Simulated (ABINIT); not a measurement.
# TaS2 (P-3m1) in ABINIT: a series of runs

One crystal, TaS2, is run at these levels: LDA-PZ, PBEsol, rPW86PBE, BLYP; tasks: band structure.

All numbers are computed with ABINIT 10.8.3 (patched build); they aren't measurements. Logs are shortened: lines on timing, memory, paths and dates and some standing lists are left out, and cuts for length are marked. The log counts tension as positive stress, the text compression.

## 1. Starting point

The structure is trigonal, space group P-3m1 (No. 164). Conventional cell: a = 3.350 Å, b = 3.350 Å, c = 5.860 Å, α = 90.00°, β = 90.00°, γ = 120.00°. Around Ta (site symmetry -3m) lie 6 S at 2.43 Å. S (site symmetry 3m) has 3 Ta at 2.43 Å as nearest neighbours.

## 2. Band structure, LDA-PZ

Contents of run.abi:

```
# Datasets: ground state, then fixed potential
ndtset 2

# Pseudopotentials
pp_dirpath "./"
pseudos "Ta.LDA_PW-JTH.xml, S.LDA_PW-JTH.xml"

# Structure
acell 3.35 3.35 5.86 Angstrom
rprim
     1.0000000000     0.0000000000     0.0000000000
    -0.5000000000     0.8660254038     0.0000000000
     0.0000000000     0.0000000000     1.0000000000
ntypat 2
znucl 73 16
natom 3
typat 1 2 2
xcart
     0.0000000000     0.0000000000     0.0000000000
     3.1652912591     1.8274817601     8.3053463177
    -0.0000000003     3.6549635208     2.7684487726

# Plane-wave basis
ecut 20.0
pawecutdg 40.0

# Exchange and correlation
ixc 2

# Bands and occupations
occopt 3
tsmear 0.05 eV

# SCF cycle
nstep 100

# Output
iomode 3
prtwf 0
prteig 0
prtebands 0
enunit 2
prtden1 1

# Dataset 1
kptopt1 1
ngkpt1 9 9 5
nshiftk1 1
shiftk1 0.0 0.0 0.0
nband1 17
tolvrs1 1.0e-9

# Dataset 2: bands along G-M-K-G-A-L-H-A
iscf2 -2
getden2 1
nband2 21
nbdbuf2 2
tolwfr2 1.0e-12
kptopt2 -7
ndivsm2 5
prteig2 1
kptbounds2
     0.0000000000     0.0000000000     0.0000000000
     0.5000000000     0.0000000000     0.0000000000
     0.3333333333     0.3333333333     0.0000000000
     0.0000000000     0.0000000000     0.0000000000
     0.0000000000     0.0000000000     0.5000000000
     0.5000000000     0.0000000000     0.5000000000
     0.3333333333     0.3333333333     0.5000000000
     0.0000000000     0.0000000000     0.5000000000
```

Potentials or basis: JTH PAW LDA v2.0.

The run is started by

```
> abinit run.abi > log 2>&1
```

run.abo:

```text
.Version 10.8.3 of ABINIT
 DATASET    1 : space group P-3 m 1 (#164); Bravais hP (primitive hexag.)
================================================================================
 Values of the parameters that define the memory need for DATASET  1.
     intxc =       0    ionmov =       0      iscf =      17    lmnmax =      18
     lnmax =       6     mgfft =      48  mpssoang =       3    mqgrid =    3153
     natom =       3  nloc_mem =       2    nspden =       1   nspinor =       1
    nsppol =       1      nsym =      12    n1xccc =       1    ntypat =       2
    occopt =       3   xclevel =       1
       mpw =        1655          nfft =       34992          nkpt =          50
 PAW method is used; the additional fine FFT grid is defined by:
   mgfftf=        64    nfftf =    102400
================================================================================
================================================================================

 DATASET    2 : space group P-3 m 1 (#164); Bravais hP (primitive hexag.)
================================================================================
 Values of the parameters that define the memory need for DATASET  2.
     intxc =       0    ionmov =       0      iscf =      -2    lmnmax =      18
     lnmax =       6     mgfft =      48  mpssoang =       3    mqgrid =    3153
     natom =       3  nloc_mem =       2    nspden =       1   nspinor =       1
    nsppol =       1      nsym =      12    n1xccc =       1    ntypat =       2
    occopt =       3   xclevel =       1
       mpw =        1664          nfft =       34992          nkpt =          62
 PAW method is used; the additional fine FFT grid is defined by:
   mgfftf=        64    nfftf =    102400
================================================================================
================================================================================

--------------------------------------------------------------------------------
------------- Echo of variables that govern the present computation ------------
--------------------------------------------------------------------------------
 -outvars: echo values of preprocessed input variables --------
            acell      6.3305825218E+00  6.3305825218E+00  1.1073795098E+01 Bohr
              amu      1.80947900E+02  3.20660000E+01
             ecut      2.00000000E+01 Hartree
           enunit           2
           getden1          0
           getden2          1
             iscf1         17
             iscf2         -2
                       outvar_i_n : Printing only first  50 k-points.
              ixc           2
           jdtset        1    2
                       outvar_i_n : Printing only first  50 k-points.
           kptopt1          1
           kptopt2         -7
         kptrlatt        9    0    0      0    9    0      0    0    5
          kptrlen1     5.53689755E+01
          kptrlen2     3.00000000E+01
            natom           3
            nband1         17
            nband2         21
           nbdbuf1          0
           nbdbuf2          2
           ndtset           2
           ndivsm1          0
           ndivsm2          5
            ngfft          27      27      48
          ngfftdg          40      40      64
             nkpt1         50
             nkpt2         62
            nstep         100
             nsym          12
           ntypat           2
           occopt           3
        pawecutdg      4.00000000E+01 Hartree
        prtebands           0
           prteig1          0
           prteig2          1
            prtwf           0
            rprim      1.0000000000E+00  0.0000000000E+00  0.0000000000E+00
                      -5.0000000000E-01  8.6602540380E-01  0.0000000000E+00
                       0.0000000000E+00  0.0000000000E+00  1.0000000000E+00
           shiftk1     0.00000000E+00  0.00000000E+00  0.00000000E+00
           shiftk2     5.00000000E-01  5.00000000E-01  5.00000000E-01
          spgroup         164
           tolvrs1     1.00000000E-09
           tolvrs2     0.00000000E+00
           tolwfr1     0.00000000E+00
[... 795 lines left out ...]
cartesian_stress_tensor: null
pressure_GPa: null
xred      :
- [  0.0000E+00,   0.0000E+00,   0.0000E+00, Ta]
- [  6.6667E-01,   3.3333E-01,   7.5000E-01,  S]
- [  3.3333E-01,   6.6667E-01,   2.5000E-01,  S]
cartesian_forces: null
force_length_stats: {min: null, max: null, mean: null, }
...

 Integrated electronic density in atomic spheres:
 ------------------------------------------------
 Atom  Sphere_radius  Integrated_density
    1        2.41973         10.67338245
    2        1.90380          3.62191618
    3        1.90380          3.62191618

================================================================================

 ----iterations are completed or convergence reached----

 Mean square residual over all n,k,spin=   60.371E-14; max=  99.917E-14
 reduced coordinates (array xred) for    3 atoms
       0.000000000000      0.000000000000      0.000000000000
       0.666666666667      0.333333333333      0.749999999828
       0.333333333333      0.666666666667      0.250000000172

 cartesian coordinates (angstrom) at end:
    1      0.00000000000000     0.00000000000000     0.00000000000000
    2      1.67500000000000     0.96706170091000     4.39499999899197
    3      0.00000000000000     1.93412340182000     1.46500000100803
 length scales=  6.330582521791  6.330582521791 11.073795097820 bohr
              =  3.350000000000  3.350000000000  5.860000000000 angstroms
 Eigenvalues (hartree) for nkpt=  62  k points:
 kpt#   1, nband= 21, wtk=  1.00000, kpt=  0.0000  0.0000  0.0000 (reduced coord)
  -2.35617   -1.12384   -1.12288   -1.12288   -0.38475   -0.30724   -0.08720    0.01404
   0.01404    0.12281    0.14288    0.14288    0.16919    0.16919    0.17774    0.31945
   0.31945    0.35881    0.36624    0.49689    0.49689
 kpt#   2, nband= 21, wtk=  1.00000, kpt=  0.0500  0.0000  0.0000 (reduced coord)
  -2.35616   -1.12379   -1.12316   -1.12294   -0.38328   -0.30732   -0.08545    0.01144
   0.01488    0.12428    0.12853    0.13452    0.17230    0.17785    0.18221    0.31370
   0.31908    0.36928    0.37254    0.49363    0.50149
 kpt#   3, nband= 21, wtk=  1.00000, kpt=  0.1000  0.0000  0.0000 (reduced coord)
  -2.35612   -1.12398   -1.12363   -1.12313   -0.37896   -0.30755   -0.08028    0.00491
   0.01718    0.10160    0.12066    0.12680    0.17018    0.19245    0.19299    0.30605
   0.31866    0.38739    0.39310    0.48701    0.51456
 kpt#   4, nband= 21, wtk=  1.00000, kpt=  0.1500  0.0000  0.0000 (reduced coord)
  -2.35607   -1.12525   -1.12341   -1.12338   -0.37202   -0.30790   -0.07198   -0.00299
   0.02041    0.07124    0.10765    0.12605    0.16512    0.20364    0.20635    0.30479
   0.31986    0.40909    0.41690    0.48415    0.53479
 kpt#   5, nband= 21, wtk=  1.00000, kpt=  0.2000  0.0000  0.0000 (reduced coord)
[... 216 lines left out ...]
  -2.35607   -1.12504   -1.12348   -1.12336   -0.36290   -0.32441   -0.02761   -0.02017
   0.01971    0.07248    0.07724    0.09819    0.18361    0.19359    0.24157    0.30439
   0.32189    0.41733    0.44730    0.47619    0.50411
 kpt#  60, nband= 21, wtk=  1.00000, kpt=  0.0556  0.0556  0.5000 (reduced coord)
  -2.35613   -1.12389   -1.12365   -1.12312   -0.36935   -0.32529   -0.03417   -0.00745
   0.01775    0.06043    0.10167    0.11492    0.18072    0.18454    0.22888    0.31541
   0.32945    0.39447    0.43743    0.48643    0.50659
 kpt#  61, nband= 21, wtk=  1.00000, kpt=  0.0278  0.0278  0.5000 (reduced coord)
  -2.35616   -1.12380   -1.12314   -1.12294   -0.37337   -0.32583   -0.03836    0.00636
   0.01583    0.04654    0.12504    0.13010    0.17407    0.17437    0.21846    0.32840
   0.33382    0.37714    0.42870    0.49869    0.50784
 kpt#  62, nband= 21, wtk=  1.00000, kpt=  0.0000  0.0000  0.5000 (reduced coord)
  -2.35617   -1.12385   -1.12288   -1.12288   -0.37474   -0.32602   -0.03980    0.01509
   0.01509    0.03771    0.13769    0.13769    0.16811    0.16811    0.21444    0.33519
   0.33519    0.36957    0.42549    0.50442    0.50563
 Eigenvalues (   eV  ) for nkpt=  62  k points:
 kpt#   1, nband= 21, wtk=  1.00000, kpt=  0.0000  0.0000  0.0000 (reduced coord)
 -64.11460  -30.58123  -30.55504  -30.55504  -10.46964   -8.36052   -2.37283    0.38217
   0.38217    3.34188    3.88791    3.88791    4.60392    4.60392    4.83647    8.69277
   8.69277    9.76378    9.96599   13.52101   13.52101
 kpt#   2, nband= 21, wtk=  1.00000, kpt=  0.0500  0.0000  0.0000 (reduced coord)
 -64.11427  -30.57976  -30.56271  -30.55677  -10.42966   -8.36266   -2.32517    0.31142
   0.40484    3.38186    3.49737    3.66056    4.68854    4.83957    4.95813    8.53628
   8.68255   10.04863   10.13740   13.43248   13.64613
 kpt#   3, nband= 21, wtk=  1.00000, kpt=  0.1000  0.0000  0.0000 (reduced coord)
 -64.11333  -30.58505  -30.57542  -30.56183  -10.31193   -8.36889   -2.18451    0.13359
   0.46759    2.76465    3.28330    3.45047    4.63074    5.23676    5.25148    8.32794
   8.67105   10.54131   10.69679   13.25226   14.00190
 kpt#   4, nband= 21, wtk=  1.00000, kpt=  0.1500  0.0000  0.0000 (reduced coord)
 -64.11186  -30.61950  -30.56967  -30.56876  -10.12315   -8.37840   -1.95866   -0.08124
   0.55545    1.93845    2.92923    3.43003    4.49317    5.54132    5.61502    8.29379
   8.70373   11.13182   11.34448   13.17430   14.55240
 kpt#   5, nband= 21, wtk=  1.00000, kpt=  0.2000  0.0000  0.0000 (reduced coord)
[... 217 lines left out ...]
   0.53641    1.97240    2.10178    2.67188    4.99622    5.26792    6.57336    8.28298
   8.75918   11.35616   12.17158   12.95769   13.71741
 kpt#  60, nband= 21, wtk=  1.00000, kpt=  0.0556  0.0556  0.5000 (reduced coord)
 -64.11343  -30.58262  -30.57618  -30.56153  -10.05039   -8.85148   -0.92976   -0.20285
   0.48296    1.64433    2.76669    3.12701    4.91771    5.02155    6.22812    8.58262
   8.96474   10.73411   11.90312   13.23640   13.78497
 kpt#  61, nband= 21, wtk=  1.00000, kpt=  0.0278  0.0278  0.5000 (reduced coord)
 -64.11431  -30.58012  -30.56215  -30.55667  -10.15988   -8.86637   -1.04382    0.17296
   0.43077    1.26629    3.40244    3.54021    4.73676    4.74479    5.94454    8.93626
   9.08378   10.26241   11.66551   13.57000   13.81915
 kpt#  62, nband= 21, wtk=  1.00000, kpt=  0.0000  0.0000  0.5000 (reduced coord)
 -64.11461  -30.58148  -30.55504  -30.55504  -10.19707   -8.87144   -1.08294    0.41075
   0.41075    1.02602    3.74676    3.74676    4.57452    4.57452    5.83516    9.12085
   9.12085   10.05660   11.57822   13.72590   13.75888

== END DATASET(S) ==============================================================
================================================================================

 -outvars: echo values of variables after computation  --------
            acell      6.3305825218E+00  6.3305825218E+00  1.1073795098E+01 Bohr
           etotal1    -8.0100703107E+01
            fcart1     5.6711900027E-29 -9.8227892238E-29 -0.0000000000E+00
                      -2.8355950013E-28  2.9468367672E-28 -1.5086329856E-02
                       2.2684760011E-28 -1.9645578448E-28  1.5086329856E-02
            rprim      1.0000000000E+00  0.0000000000E+00  0.0000000000E+00
                      -5.0000000000E-01  8.6602540380E-01  0.0000000000E+00
                       0.0000000000E+00  0.0000000000E+00  1.0000000000E+00
           strten1     1.2299421562E-05  1.2299421067E-05 -1.5459621365E-04
                       0.0000000000E+00  0.0000000000E+00  0.0000000000E+00
           xangst      0.0000000000E+00  0.0000000000E+00  0.0000000000E+00
                       1.6750000000E+00  9.6706170091E-01  4.3949999990E+00
                       3.8827122414E-16  1.9341234018E+00  1.4650000010E+00
             xred      0.0000000000E+00  0.0000000000E+00  0.0000000000E+00
                       6.6666666667E-01  3.3333333333E-01  7.4999999983E-01
                       3.3333333333E-01  6.6666666667E-01  2.5000000017E-01
 Calculation completed.
```

Run time: 97 s. Hardware: 1 thread of Arm Neoverse V2, shared host; peak memory 0.13 GiB.

Results:

```yaml
Free_energy: -2179.6512 eV
Pressure: 1.3 GPa
Largest_force: 0.776 eV/Å
Band_gap_on_the_k_mesh: none (metal or under the smearing width)
Valence_electrons_inside_the_program's_atomic_spheres: Ta 10.67; S 3.62
```

Forces on the atoms (eV/Å):
```
Ta   0.000  0.000  0.000
S    0.000  0.000 -0.776
S    0.000  0.000  0.776
```

Levels at the corners of the path, in eV from the Fermi level:
| point | band 10 | band 11 | band 12 | band 13 | band 14 | band 15 |
| --- | --- | --- | --- | --- | --- | --- |
| Γ | -1.25 | -0.70 | -0.70 | 0.01 | 0.01 | 0.24 |
| M | -4.04 | -3.40 | -2.19 | -0.79 | 2.41 | 2.96 |
| K | -3.74 | -3.74 | -3.11 | 1.13 | 2.14 | 2.14 |
| Γ | -1.25 | -0.70 | -0.70 | 0.01 | 0.01 | 0.24 |
| A | -3.57 | -0.85 | -0.85 | -0.02 | -0.02 | 1.24 |
| L | -4.18 | -2.15 | -1.90 | -1.26 | 2.41 | 2.95 |
| H | -3.74 | -3.47 | -3.47 | 1.22 | 1.43 | 1.43 |
| A | -3.57 | -0.85 | -0.85 | -0.02 | -0.02 | 1.24 |

Caveat: spin-orbit coupling is left out, which moves the levels of the heavy elements.

## 3. Band structure, PBEsol

run.abi, as its differences from that of step 2:

```diff
@@ -5,10 +5,10 @@
 pp_dirpath "./"
-pseudos "Ta.LDA_PW-JTH.xml, S.LDA_PW-JTH.xml"
+pseudos "Ta.GGA_PBE-JTH.xml, S.GGA_PBE-JTH.xml"
 
 # Structure
-acell 3.35 3.35 5.86 Angstrom
+acell 3*1.0 Angstrom
 rprim
-     1.0000000000     0.0000000000     0.0000000000
-    -0.5000000000     0.8660254038     0.0000000000
-     0.0000000000     0.0000000000     1.0000000000
+     3.3500000000     0.0000000000     0.0000000000
+    -1.6750000000     2.9011851027     0.0000000000
+     0.0000000000     0.0000000000     5.8600000000
 ntypat 2
@@ -17,6 +17,6 @@
 typat 1 2 2
-xcart
+xred
      0.0000000000     0.0000000000     0.0000000000
-     3.1652912591     1.8274817601     8.3053463177
-    -0.0000000003     3.6549635208     2.7684487726
+     0.6666666667     0.3333333333     0.7500000000
+     0.3333333333     0.6666666667     0.2500000000
 
@@ -27,3 +27,3 @@
 # Exchange and correlation
-ixc 2
+ixc -116133
 
@@ -41,4 +41,7 @@
 prtebands 0
-enunit 2
+enunit 1
 prtden1 1
+prtvha1 1
+prtvclmb1 1
+prtpot1 1
 
@@ -59,3 +62,3 @@
 kptopt2 -7
-ndivsm2 5
+ndivsm2 8
 prteig2 1
```

Potentials or basis: JTH PAW PBE v2.0.

The run is started by

```
> abinit run.abi > log 2>&1
```

Run time: 2 min. Hardware: 1 thread of Arm Neoverse V2, shared host; peak memory 0.16 GiB.

Results (log left out):

```
Free energy                                           : -2170.2673 eV
Pressure                                              : 4.4 GPa
Largest force                                         : 1.010 eV/Å
Band gap on the k mesh                                : none (metal or under the smearing width)
Valence electrons inside the program's atomic spheres : Ta 10.65; S 3.62
```

Forces in eV/Å, atoms in the order of the input:
```
Ta   0.000  0.000  0.000
S    0.000  0.000 -1.010
S    0.000  0.000  1.010
```

Stress tensor (GPa, compression positive):
```
2.64 0.00 0.00
0.00 2.64 0.00
0.00 0.00 8.03
```

Levels at the corners of the path, in eV from the Fermi level:
```
point  band 8  band 9  band 10  band 11  band 12  band 13  band 14  band 15  band 16  band 17
    Γ   -4.23   -4.23    -1.29    -0.73    -0.73     0.02     0.02     0.26     4.11     4.11
    M   -4.63   -4.49    -4.07    -3.44    -2.23    -0.81     2.46     3.00     4.45     5.24
    K   -5.51   -5.51    -3.78    -3.78    -3.16     1.15     2.15     2.15     4.17     4.17
    Γ   -4.23   -4.23    -1.29    -0.73    -0.73     0.02     0.02     0.26     4.11     4.11
    A   -4.21   -4.21    -3.57    -0.87    -0.87    -0.01    -0.01     1.24     4.53     4.53
    L   -5.27   -4.36    -4.20    -2.20    -1.94    -1.26     2.45     2.99     4.34     4.53
    H   -5.59   -5.47    -3.78    -3.51    -3.51     1.24     1.45     1.45     5.10     5.10
    A   -4.21   -4.21    -3.57    -0.87    -0.87    -0.01    -0.01     1.24     4.53     4.53
```

Caveat: the PAW data sets were made with another functional, which shifts forces and pressure a little; spin-orbit coupling is left out, which moves the levels of the heavy elements; this functional lacks dispersion, which binds the layers, so the pressure and a relaxed spacing across them are unreliable.

(Part 1 of 2 ends here.)
